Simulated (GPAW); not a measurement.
The system is AlRh.

```xyz
2
Lattice="2.9773 0.0000 0.0000 0.0000 2.9773 0.0000 0.0000 0.0000 2.9773" Properties=species:S:1:pos:R:3 pbc="T T T"
Rh    1.4887    1.4887    1.4887
Al    0.0000    0.0000    0.0000
```

The cell comes from a database or a generator and needn't be the stable form of this composition.

* Program: GPAW 26.7.0
* Task: relaxation of cell and atoms
* Functional: PBEsol
* Dispersion: D3(BJ)
* Potentials or basis: PAW data sets generated in the run's folder for this functional
* Cutoff: 600 eV
* Basis: pw
* k mesh: 9 × 9 × 9
* Occupations: fermi-dirac, width 0.05 eV
* Spin: no spin polarisation

At the start: pressure -5.5 GPa; volume 13.20 Å³/atom.

Problem. How do energy, volume and symmetry change on relaxing?

Solution. Over 3 steps the energy falls by 5.9 meV/atom and the volume is 12.85 Å³/atom (-2.6 %); space group Pm-3m (No. 221, to 0.05 Å).

The path:
```tsv
step	energy change (eV)	largest force (eV/Å)	pressure (GPa)	volume (Å³)
1	0.0000	0.0000	-5.45	26.39
2	-0.0071	0.0000	-3.49	26.14
3	-0.0117	0.0000	0.12	25.71
```

Final structure:
```yaml
crystal:
  lattice:
    - [2.95139, 0.00000, 0.00000]
    - [0.00000, 2.95139, 0.00000]
    - [0.00000, 0.00000, 2.95139]
  atoms:
    - { symbol: Rh, position: [0.50000, 0.50000, 0.50000] }
    - { symbol: Al, position: [0.00000, 0.00000, 0.00000] }
```

Caveat: the real-space grid changes only in steps as the cell moves; pairwise dispersion overbinds metals, which lowers pressure and volume.

Time and hardware: the PBEsol+D3(BJ) cell relaxation behind this (2 atoms in its input) took 41 s of wall time on one thread of Arm Neoverse V1. The host was shared with other jobs.
